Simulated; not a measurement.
HPbBrO: Field gradients at the nuclei

The cell is a Materials Project structure (computed, not necessarily an observed phase).

Space group Pnma (No. 62); a = 7.5047, b = 4.1485, c = 10.1790 Å.

```csv
site,Wyckoff,site symmetry,x,y,z
H,4c,.m.,0.2981,0.2500,0.6142
Pb,4c,.m.,0.1956,0.2500,0.9158
Br,4c,.m.,0.0544,0.7500,0.6798
O,4c,.m.,0.3777,0.2500,0.5383
```

One atom of each set is listed.

Method: Kohn–Sham DFT, PBE, plane waves and PAW, scalar-relativistic, 420 eV cutoff, Γ-centred 3×5×2 k-points, Fermi–Dirac smearing 0.02 eV.

C_Q = eQV_zz/h, which is 24.18 MHz for Q = 1 b and V_zz = 10²¹ V/m²; η = (V_xx − V_yy)/V_zz.

2H: I = 1, Q = 2.858 mb; 79Br: I = 3/2, Q = 308.7 mb; 17O: I = 5/2, Q = -25.58 mb. Nuclear quadrupole moments: year-2017 set (Pyykkö).

```csv
site,atoms,first shell,V_zz (10²¹ V/m²),η,C_Q (MHz)
H,4,1 O at 0.98 Å,4.12,0.01,0.285
Pb,4,"3 O at 2.43–2.48 Å, 5 Br at 3.28–3.54 Å",13.83,0.59,–
Br,4,5 Pb at 3.28–3.54 Å,4.12,0.32,30.7
O,4,1 H at 0.98 Å; also 3 Pb at 2.43–2.48 Å,10.03,0.04,-6.20
```

At H V_zz points along its bond to O (within 1°). At O V_zz points along its bond to H (within 1°).

Pb has no stable isotope with a ground-state quadrupole moment in the table, so no C_Q is given.

Spin–orbit coupling is left out, which by the program's warning shifts gradients at and beside heavy atoms such as Pb by some per cent, and by up to a factor of two.

Time and hardware: the run behind this (16 atoms in its input) needed 24 s of wall time on one thread of Arm Neoverse V2. Launch command: `dft run input.yaml --threads 1 --pin off --max-ram 2560MiB --backend cpu --events-out ev --progress --plain --runs-dir out`. The host was shared with other jobs. The program was a development build.
